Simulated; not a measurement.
## YIn$_{3}$: elastic constants from stress and strain

```yaml
crystal:
  lattice:
    - [4.60000, 0.00000, 0.00000]
    - [0.00000, 4.60000, 0.00000]
    - [0.00000, 0.00000, 4.60000]
  atoms:
    - { symbol: Y, position: [0.00000, 0.00000, 0.00000] }
    - { symbol: In, position: [0.00000, 0.50000, 0.50000] }
    - { symbol: In, position: [0.50000, 0.00000, 0.50000] }
    - { symbol: In, position: [0.50000, 0.50000, 0.00000] }
```

Atoms are numbered in the order listed.

The cell is COD entry 1539399, as deposited and not checked against the literature; nothing was relaxed.

Spin–orbit coupling is left out, though it moves levels of the heavy atoms by tenths of an eV or more.

Level of theory: DFT, PBEsol, all-electron LAPW, scalar-relativistic.

Sampling and basis: a Γ-centred 8×8×8 k mesh, Fermi–Dirac smearing of 0.08 eV, basis error target 1 meV/atom, no spin polarisation.

The unstrained cell is at -1.28 GPa. Large strains and very small stresses are left out. Each strain is applied once, with fractional coordinates held (clamped ions), and σ below is the change of stress, positive in tension. One finite strain gives stress–strain coefficients at this pressure with an error of the order of the strain times third-order constants, a few per cent for each per cent of strain. In a metal the k mesh adds noise of tens of per cent to soft shears.

Q: Estimate the stiffness probed by this change, and the stress that it gives: equal xy, yz and zx engineering shear strains of -1 %.

A: σxy = -0.33 GPa and γxy = 2εxy = -0.0100, so C44 (clamped ions) = σxy/γxy = 33 GPa.

Q: With equal xy, yz and zx engineering shear strains of +1 %, the run gives σxy = 0.34 GPa and γxy = 2εxy = 0.0100. Which stiffness follows?

A: C44 (clamped ions) = σxy/γxy = 34 GPa.

Run times: 3 timed runs behind this (inputs of 4 atoms) needed 65 s to 2.2 min of wall time each, on one thread of Arm Neoverse V2 or Intel Xeon at 2.5 GHz (Skylake/Cascade Lake). Launch command: `dft run input.yaml --threads 1 --pin off --max-ram 4096MiB --backend cpu --events-out ev --progress --plain --runs-dir out`. The hosts were shared, so the times are rough. The program was a development build.
